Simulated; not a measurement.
# Notes on OsO2

```xyz
6
Lattice="4.4977 0.0000 0.0000 0.0000 4.4977 0.0000 0.0000 0.0000 3.1821" Properties=species:S:1:pos:R:3 pbc="T T T"
Os    0.0000    0.0000    0.0000
Os    2.2489    2.2489    1.5910
O     1.3857    1.3857    0.0000
O     0.8631    3.6346    1.5910
O     3.1120    3.1120    0.0000
O     3.6346    0.8631    1.5910
```

The numbers come from plane-wave PAW DFT: PBE, no spin polarisation, 420 eV, 8×8×11 Γ-centred k points, fermi-dirac occupations (width 0.1 eV). Nothing was relaxed.

- Contacts: Os–O at 1.96 Å: least valence density 0.94 e/Å³ and ELF 0.25 there. These are pseudo-fields; inside the PAW spheres they differ from the all-electron ones.
- Electronic structure: It is a metal, with about 2.7 states/eV a cell as the mean within 0.25 eV of the Fermi level, mostly Os d (73 %) and O p (25 %).
- Charges: Bader charges in e: Os +1.92, O -0.96. In the mean Os gives up most and O takes most.
- Stress: The pressure is 4.1 GPa (compression positive), so with the atoms held at these fractions the cell would first expand. The principal stresses 3.3, 3.3, 5.6 GPa differ, so its shape would change too.

Origin: a database entry at a rescaled volume. 

Time and hardware: the run behind this (6 atoms in its input) needed 61 s of wall time on one thread (processor not recorded). The program was a development build.
